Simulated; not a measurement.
ZrO2, one structure, two calculations

Cell: a measured structure from the Crystallography Open Database (COD), its atoms then relaxed with PBE in this cell.

```cif
data_ZrO2
_symmetry_space_group_name_H-M 'P4_2/nmc:1'
_symmetry_Int_Tables_number 137
_cell_length_a 3.5961
_cell_length_b 3.5961
_cell_length_c 5.1770
_cell_angle_alpha 90.000
_cell_angle_beta 90.000
_cell_angle_gamma 90.000
loop_
_atom_site_label
_atom_site_type_symbol
_atom_site_symmetry_multiplicity
_atom_site_Wyckoff_symbol
_atom_site_fract_x
_atom_site_fract_y
_atom_site_fract_z
Zr Zr 2 a 0.0000 0.0000 0.0000
O O 4 d 0.0000 0.5000 0.2012
```

One atom of each set is listed.

First run. Method: Kohn–Sham DFT, PBE, plane waves and PAW, scalar-relativistic, 420 eV cutoff, Γ-centred 8×8×6 k-points, Fermi–Dirac smearing 0.02 eV.

| site | V_zz (10²¹ V/m²) | η |
| --- | --- | --- |
| Zr | 5.23 | 0.00 |
| O | 0.92 | 0.03 |

Second run. The same atoms and settings, except that the functional is PBEsol.

Q: Given the first result, estimate the second.

A: 

```tsv
site	V_zz	η	change of V_zz
Zr	5.20	0.00	-0.03
O	1.03	0.18	+0.11
```

The largest change of V_zz is on O, from 0.92 to 1.03. In per cent, |V_zz| changes by -1 on Zr, +11 on O (all sites that start above 0.5).

Without spin–orbit coupling (the program notes it for Zr) the gradients can shift by some per cent, and by up to a factor of two, as the program warns.
For the first run: At this cell the PBE pressure is 6 GPa, so with PBE the cell would grow if it were relaxed.

Time and hardware: of two timed runs behind this (inputs of 6 atoms), the shorter took 5.1 s of wall time and the longer 12 s, on one thread of Intel Xeon 6975P-C (Granite Rapids). Launch command: `dft run input.yaml --threads 1 --pin off --max-ram 3072MiB --backend cpu --events-out ev --progress --plain --runs-dir out`. The hosts were shared with other jobs. The program was a development build.
